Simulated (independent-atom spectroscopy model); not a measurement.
# SnSb: electron backscattering and penetration

Material: SnSb, density 6.933 g/cm³ (from a cell in the Crystallography Open Database). Monte Carlo simulation with 6000 electron tracks, free-atom Dirac elastic cross sections and the Joy-Luo stopping power; no straggling, secondaries or channelling.

Beam tilt 60° from the normal.

```
beam (keV)  backscatter coefficient  mean exit energy / beam energy  depth holding 99 % of tracks (nm)  median deposition depth (nm)  radius holding 90 % of exits (nm)
         2                     0.54                            0.75                                 40                           8.8                                 24
         3                     0.56                            0.76                                 70                            16                                 42
        25                     0.59                            0.82                               1800                           480                               1000
```

Run: 0.94 s of CPU time on 1 thread of Intel(R) Xeon(R) Processor @ 2.60GHz (shared host), peak memory 0.87 GiB.
